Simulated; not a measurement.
# TaSe2 (P-3m1): a series of runs

One crystal, TaSe2, is run at these levels: PBE; tasks: single point.

All numbers are computed with an electronic-structure code; they aren't measurements. Logs are shortened: lines on timing, memory, paths and dates and some standing lists are left out, and cuts for length are marked.

### Step 1. The structure

The structure is trigonal, space group P-3m1 (No. 164). Conventional cell: a = 3.510 Å, b = 3.510 Å, c = 6.600 Å, α = 90.00°, β = 90.00°, γ = 120.00°. Around Ta (site symmetry -3m) lie 6 Se at 2.60 Å. Around Se (site symmetry 3m) lie 3 Ta at 2.60 Å.

The cell is a database's computed one.

### Step 2. Single point, PBE

Input file input.yaml:

```yaml
crystal:
  lattice:
    - [3.5098476785, 0.0, 0.0]
    - [-1.7549238393, 3.039617253, 0.0]
    - [0.0, 0.0, 6.59959885]
  atoms:
    - { symbol: Ta, position: [0.0, 0.0, 0.0] }
    - { symbol: Se, position: [0.3333333333, 0.6666666667, 0.24660727] }
    - { symbol: Se, position: [0.6666666667, 0.3333333333, 0.75339273] }
hamiltonian:
  xc: pbe
  pseudopotentials: { kind: paw }
kpoints:
  mp_grid: { grid: [9, 9, 4] }
scf:
  occupations: { method: gaussian, width: 0.014 }
output:
  forces: true
  stress: true
  eigenvalues: true
```

Potentials or basis: built-in PAW.

On the command line:

```
dft run input.yaml --threads 2 --pin off --max-ram 5632MiB --backend cpu --events-out ev --progress --plain --runs-dir out
```

What it wrote:

```text
Warning: RAYON_NUM_THREADS=2 ignored (pool sized by the plan → 2); use --threads N
Engine: dft, x86_64-unknown-linux-gnu
Pseudopotentials: kind: paw
Pseudopotential: Ta, paw, valence charge 13, recommended cutoff 420 eV (normal), Ta.paw
Pseudopotential: Se, paw, valence charge 16, recommended cutoff 420 eV (normal), Se.paw
Functional definition: PBE
  parameter kappa = 0.804
  parameter beta = 0.06672455060314922
  exchange = pbe_x(kappa = kappa, mu = beta*pi^2/3)
  correlation = pbe_c(beta = beta)
Crystal: 3 atoms, lattice volume = 70.408 Å³
Basis set: ecut = 420 eV, 1349 PW (Γ), exchange–correlation on 48×48×90 points (8 copies of the dense FFT grid, shifted against one another)
Bands: 27, of which v1, the nominal top of the filled ones, is band 23 counted from 1 (22 counted from 0)
Symmetry: 12 space group operations
Space group: P-3m1 (ITA 164), of the structure as read, at distance tolerance 4.1e-5 Å
k-points: 43 of 324
Non-local potential: Ta, projectors of the file, l = 0: 3, l = 1: 2, l = 2: 2, l = 3: 1
Non-local potential: Se, projectors of the file, l = 0: 2, l = 1: 2, l = 2: 3, l = 3: 1
PAW form: soft (Blöchl's): semilocal exchange-correlation on the pseudo side does not see the compensation charge
PAW one-centre angular grid: Ta, 590 points (default); XC on 64 Gauss nodes
PAW one-centre angular grid: Se, 590 points (default); XC on 64 Gauss nodes
Initial density: superposition of atomic densities (neutral atoms: chi_scale 0, normalization atom), corrected by the library's trained network
Initial wavefunctions: pseudopotential atomic-orbital guess
Functional: x = pbe(κ = 0.804, μ = 0.2195149727645171), c = pbe(β = 0.06672455060314922)
SCF iter   1: F=—  HF=-20872.781026 eV  |F-HF|=—  |Δ(HF+E_count)|=         —  Δρ=2.22e-3  dr2=3.55e-3  ethr=1.77e-3  ⟨swp⟩=6.3  Hψ=4937  notcnv=0
preconditioner: auto → LDOS  [insulator: Δε(μ)=0.020 eV  Ē_g=8.246 eV  σ=0.014 eV  W_gap=0.67  n_scr=22 (ndim 8)  ℏωp=18.2 eV  f_vac=0.097  D(μ)=4.20/eV (n_scr^D=36)  ε∞_Penn≈5.9  β→1.0]
SCF iter   2: F=—  HF=-20872.781463 eV  |F-HF|=—  |Δ(HF+E_count)|=   4.37e-4  Δρ=7.29e-4  dr2=2.17e-4  ethr=7.89e-6  ⟨swp⟩=2.1  Hψ=2595  notcnv=0  defer=19
SCF iter   3: F=—  HF=-20872.781482 eV  |F-HF|=—  |Δ(HF+E_count)|=   1.84e-5  Δρ=2.07e-4  dr2=6.20e-5  ethr=4.82e-7  ⟨swp⟩=2.0  Hψ=2110  notcnv=0  defer=19
SCF iter   4: F=—  HF=-20872.781468 eV  |F-HF|=—  |Δ(HF+E_count)|=   1.34e-5  Δρ=9.42e-5  dr2=1.20e-5  ethr=1.38e-7  ⟨swp⟩=1.4  Hψ=1194  notcnv=0  defer=19
SCF iter   5: F=—  HF=-20872.781468 eV  |F-HF|=—  |Δ(HF+E_count)|=   7.57e-7  Δρ=3.51e-5  dr2=2.31e-6  ethr=2.67e-8  ⟨swp⟩=2.0  Hψ=2045  notcnv=0  defer=19
SCF iter   6: F=—  HF=-20872.781467 eV  |F-HF|=—  |Δ(HF+E_count)|=   6.85e-7  Δρ=8.80e-6  dr2=1.21e-7  ethr=5.14e-9  ⟨swp⟩=2.0  Hψ=2061  notcnv=0  defer=19
SCF iter   7: F=-20872.781467 eV  HF=-20872.781467 eV  |F-HF|=2.19e-9  |Δ(HF+E_count)|=   1.05e-8  Δρ=2.59e-6  dr2=5.67e-9  ethr=2.22e-10  ⟨swp⟩=5.4  Hψ=3854  notcnv=0
SCF 1 converged in 7 iterations: F = -20872.781467 eV  dr2 = 5.67e-9
SCF converged after 7 iterations
Free energy (F): -20872.781467 eV
Harris-Foulkes:  -20872.781467 eV  (|F-HF|=2.19e-9)
Internal energy: -20872.781099 eV  (E = F + TS)
E sigma→0 (E₀):  -20872.781283 eV
Entropy (-TS):   -0.000367 eV (-0.122 meV/atom)
Fermi energy:    10.709724 eV
--- Per-component energies (eV) ---
  E_band       = -919.561641
  E_kinetic    = 602.812377
  E_local      = -5997.624376  (includes V_loc(G=0)·N_el)
  E_nonlocal   = -1177.448878
  E_hartree    = 2864.182979
  E_xc         = -427.284546
  E_vxc        = -400.932773  (∫ρ·V_xc dr)
  E_paw        = -12218.930673  (= ΣΔE_a)
  E_vpaw       = 325.267714  (= ΣTr[D̂ρ^β])
  E_aug_tail   = -0.000995  (compensation charges beyond the density's cutoff)
  E_ewald      = -4518.486989
  E_smearing   = -0.000367  (= −TS)
  E_closure    = -0.000000  (closes the sum)
  Σ components = -20872.781467   (vs F -20872.781467, Δ=0.00e0)
--- Forces (eV/Å), atoms counted from 1 ---
  atom   1  Ta     0.00000000     0.00000000     0.00000000
  atom   2  Se     0.00000000     0.00000000     0.31021277
  atom   3  Se    -0.00000000    -0.00000000    -0.31021277
  max |Σ_I F_I| component: 2.31e-18 eV/Å
--- Stress (GPa, compression-positive) ---
        0.521275      -0.000000       0.000000
       -0.000000       0.521275       0.000000
        0.000000       0.000000       2.673524
  P = ⅓ Tr σ = 1.2387 GPa (12.387 kbar)
--- Band table (eV; the first three rows and the last of 43) ---
  k-point 0: bands = ["-58.0984", "-37.0640", "-37.0640", "-37.0635", "-37.0635", "-37.0540", "-37.0540", "-37.0536", "-37.0536", "-37.0481", "-37.0477", "-24.5626", "-24.5626", "-24.5235", "-3.9360", "-2.5788", "4.3767", "7.4882", "7.4882", "9.4021", "10.5816", "10.5816", "10.6794", "10.8723", "10.8723", "14.5986", "14.5986"]
  k-point 1: bands = ["-58.0984", "-37.0640", "-37.0640", "-37.0635", "-37.0635", "-37.0540", "-37.0540", "-37.0537", "-37.0537", "-37.0481", "-37.0478", "-24.5626", "-24.5626", "-24.5236", "-3.8640", "-2.7013", "4.7303", "7.4976", "7.4976", "8.4007", "10.5355", "10.5355", "10.8674", "10.8674", "11.1897", "14.7087", "14.7087"]
  k-point 2: bands = ["-58.0984", "-37.0640", "-37.0640", "-37.0635", "-37.0635", "-37.0539", "-37.0539", "-37.0537", "-37.0537", "-37.0480", "-37.0478", "-24.5626", "-24.5626", "-24.5235", "-3.7757", "-2.8382", "5.2149", "7.5071", "7.5071", "7.5469", "10.4905", "10.4905", "10.8625", "10.8625", "11.4212", "14.8217", "14.8217"]
  k-point 42: bands = ["-58.0913", "-37.0637", "-37.0628", "-37.0628", "-37.0624", "-37.0541", "-37.0541", "-37.0537", "-37.0537", "-37.0468", "-37.0468", "-24.6833", "-24.6833", "-24.4814", "-2.1316", "-2.1316", "5.6386", "5.8192", "5.8192", "7.2515", "7.4876", "7.4876", "11.9758", "11.9787", "11.9787", "15.1766", "15.1766"]
```

Run time: 1.6 s. Hardware: 2 threads of Intel Xeon Platinum 8375C at 2.90GHz (Ice Lake), shared host; peak memory 0.45 GiB.

What came out:

```
Free energy            : -20872.7815 eV
Pressure               : 1.2 GPa
Largest force          : 0.310 eV/Å
Band gap on the k mesh : none (metal or under the smearing width)
```

Forces in eV/Å, atoms in the order of the input:
```
Ta   0.000  0.000  0.000
Se   0.000  0.000  0.310
Se   0.000  0.000 -0.310
```

Stress tensor (GPa, compression positive):
```
0.52 0.00 0.00
0.00 0.52 0.00
0.00 0.00 2.67
```

Levels at points of the mesh, in eV from the Fermi level:
```csv
k point,band 20,band 21,band 22,band 23,band 24,band 25,band 26,band 27
"(0.00, 0.00, 0.00)",-1.31,-0.13,-0.13,-0.03,0.16,0.16,3.89,3.89
"(0.00, 0.00, -0.50)",-3.16,-0.22,-0.22,0.15,0.15,0.71,4.11,4.11
```

Caveat: this functional lacks dispersion, which binds the layers, so the pressure and a relaxed spacing across them are unreliable. Spin-orbit coupling is left out, which matters for the levels of Ta.

### Step 3. Single point, PBE

input.yaml: that of step 2 with these lines changed.

```diff
@@ -15,3 +15,3 @@
 scf:
-  occupations: { method: gaussian, width: 0.014 }
+  occupations: { method: gaussian, width: 0.015 }
 output:
```

Potentials or basis: built-in PAW.

On the command line:

```
dft run input.yaml --threads 2 --pin off --max-ram 5632MiB --backend cpu --events-out ev --progress --plain --runs-dir out
```

What it wrote:

```text
Warning: RAYON_NUM_THREADS=2 ignored (pool sized by the plan → 2); use --threads N
[... 9 set-up lines as earlier in the session ...]
Crystal: 3 atoms, lattice volume = 70.408 Å³
Basis set: ecut = 420 eV, 1349 PW (Γ), exchange–correlation on 48×48×90 points (8 copies of the dense FFT grid, shifted against one another)
Bands: 27, of which v1, the nominal top of the filled ones, is band 23 counted from 1 (22 counted from 0)
[... 2 set-up lines as earlier in the session ...]
k-points: 43 of 324
[... 8 set-up lines as earlier in the session ...]
SCF iter   1: F=—  HF=-20872.781057 eV  |F-HF|=—  |Δ(HF+E_count)|=         —  Δρ=2.22e-3  dr2=3.57e-3  ethr=1.77e-3  ⟨swp⟩=6.3  Hψ=4937  notcnv=0
preconditioner: auto → LDOS  [insulator: Δε(μ)=0.020 eV  Ē_g=8.246 eV  σ=0.015 eV  W_gap=0.64  n_scr=22 (ndim 8)  ℏωp=18.2 eV  f_vac=0.097  D(μ)=4.29/eV (n_scr^D=36)  ε∞_Penn≈5.9  β→1.0]
SCF iter   2: F=—  HF=-20872.781491 eV  |F-HF|=—  |Δ(HF+E_count)|=   4.34e-4  Δρ=7.32e-4  dr2=2.16e-4  ethr=7.92e-6  ⟨swp⟩=2.0  Hψ=2593  notcnv=0  defer=19
SCF iter   3: F=—  HF=-20872.781510 eV  |F-HF|=—  |Δ(HF+E_count)|=   1.92e-5  Δρ=2.13e-4  dr2=6.64e-5  ethr=4.80e-7  ⟨swp⟩=2.0  Hψ=2110  notcnv=0  defer=19
SCF iter   4: F=—  HF=-20872.781496 eV  |F-HF|=—  |Δ(HF+E_count)|=   1.33e-5  Δρ=1.01e-4  dr2=1.41e-5  ethr=1.47e-7  ⟨swp⟩=1.2  Hψ=1152  notcnv=0  defer=19
SCF iter   5: F=—  HF=-20872.781496 eV  |F-HF|=—  |Δ(HF+E_count)|=   8.72e-7  Δρ=3.82e-5  dr2=2.75e-6  ethr=3.12e-8  ⟨swp⟩=2.0  Hψ=2014  notcnv=0  defer=19
SCF iter   6: F=—  HF=-20872.781495 eV  |F-HF|=—  |Δ(HF+E_count)|=   7.85e-7  Δρ=9.71e-6  dr2=1.53e-7  ethr=6.11e-9  ⟨swp⟩=2.0  Hψ=2059  notcnv=0  defer=19
SCF iter   7: F=-20872.781495 eV  HF=-20872.781495 eV  |F-HF|=2.11e-9  |Δ(HF+E_count)|=   1.13e-8  Δρ=2.75e-6  dr2=6.27e-9  ethr=2.22e-10  ⟨swp⟩=5.5  Hψ=3870  notcnv=0
SCF 1 converged in 7 iterations: F = -20872.781495 eV  dr2 = 6.27e-9
SCF converged after 7 iterations
Free energy (F): -20872.781495 eV
Harris-Foulkes:  -20872.781495 eV  (|F-HF|=2.11e-9)
Internal energy: -20872.781053 eV  (E = F + TS)
E sigma→0 (E₀):  -20872.781274 eV
Entropy (-TS):   -0.000442 eV (-0.147 meV/atom)
Fermi energy:    10.709803 eV
--- Per-component energies (eV) ---
  E_band       = -919.560933
  E_kinetic    = 602.812570
  E_local      = -5997.624710  (includes V_loc(G=0)·N_el)
  E_nonlocal   = -1177.449163
  E_hartree    = 2864.183395
  E_xc         = -427.284707
  E_vxc        = -400.932966  (∫ρ·V_xc dr)
  E_paw        = -12218.930455  (= ΣΔE_a)
  E_vpaw       = 325.268136  (= ΣTr[D̂ρ^β])
  E_aug_tail   = -0.000995  (compensation charges beyond the density's cutoff)
  E_ewald      = -4518.486989
  E_smearing   = -0.000442  (= −TS)
  E_closure    = 0.000000  (closes the sum)
  Σ components = -20872.781495   (vs F -20872.781495, Δ=0.00e0)
--- Forces (eV/Å), atoms counted from 1 ---
  atom   1  Ta     0.00000000     0.00000000     0.00000000
  atom   2  Se     0.00000000     0.00000000     0.31029888
  atom   3  Se    -0.00000000    -0.00000000    -0.31029888
  max |Σ_I F_I| component: 5.78e-19 eV/Å
--- Stress (GPa, compression-positive) ---
        0.521545       0.000000       0.000000
       -0.000000       0.521545       0.000000
        0.000000       0.000000       2.675446
  P = ⅓ Tr σ = 1.2395 GPa (12.395 kbar)
--- Band table (eV; the first three rows and the last of 43) ---
  k-point 0: bands = ["-58.0985", "-37.0639", "-37.0639", "-37.0635", "-37.0635", "-37.0539", "-37.0539", "-37.0536", "-37.0536", "-37.0480", "-37.0476", "-24.5627", "-24.5627", "-24.5236", "-3.9360", "-2.5788", "4.3767", "7.4882", "7.4882", "9.4021", "10.5817", "10.5817", "10.6794", "10.8722", "10.8722", "14.5986", "14.5986"]
  k-point 1: bands = ["-58.0985", "-37.0639", "-37.0639", "-37.0634", "-37.0634", "-37.0539", "-37.0539", "-37.0536", "-37.0536", "-37.0480", "-37.0477", "-24.5627", "-24.5627", "-24.5237", "-3.8640", "-2.7013", "4.7303", "7.4976", "7.4976", "8.4007", "10.5355", "10.5355", "10.8674", "10.8674", "11.1897", "14.7087", "14.7087"]
  k-point 2: bands = ["-58.0985", "-37.0640", "-37.0640", "-37.0634", "-37.0634", "-37.0539", "-37.0539", "-37.0536", "-37.0536", "-37.0479", "-37.0478", "-24.5627", "-24.5627", "-24.5237", "-3.7757", "-2.8381", "5.2149", "7.5071", "7.5071", "7.5470", "10.4905", "10.4905", "10.8624", "10.8624", "11.4211", "14.8217", "14.8217"]
  k-point 42: bands = ["-58.0914", "-37.0636", "-37.0628", "-37.0628", "-37.0623", "-37.0540", "-37.0540", "-37.0537", "-37.0537", "-37.0468", "-37.0468", "-24.6834", "-24.6834", "-24.4815", "-2.1316", "-2.1316", "5.6386", "5.8192", "5.8192", "7.2515", "7.4876", "7.4876", "11.9757", "11.9787", "11.9787", "15.1765", "15.1765"]
```

Wall time 1.7 s (2 threads of Intel Xeon Platinum 8375C at 2.90GHz (Ice Lake), shared host); peak memory 0.45 GiB.

What came out:

```
Free energy            : -20872.7815 eV
Pressure               : 1.2 GPa
Largest force          : 0.310 eV/Å
Band gap on the k mesh : none (metal or under the smearing width)
```

Forces on the atoms (eV/Å):
```
Ta   0.000  0.000  0.000
Se   0.000  0.000  0.310
Se   0.000  0.000 -0.310
```

Stress tensor (GPa, compression positive):
```
0.52 0.00 0.00
0.00 0.52 0.00
0.00 0.00 2.68
```

Caveat: this functional lacks dispersion, which binds the layers, so the pressure and a relaxed spacing across them are unreliable.
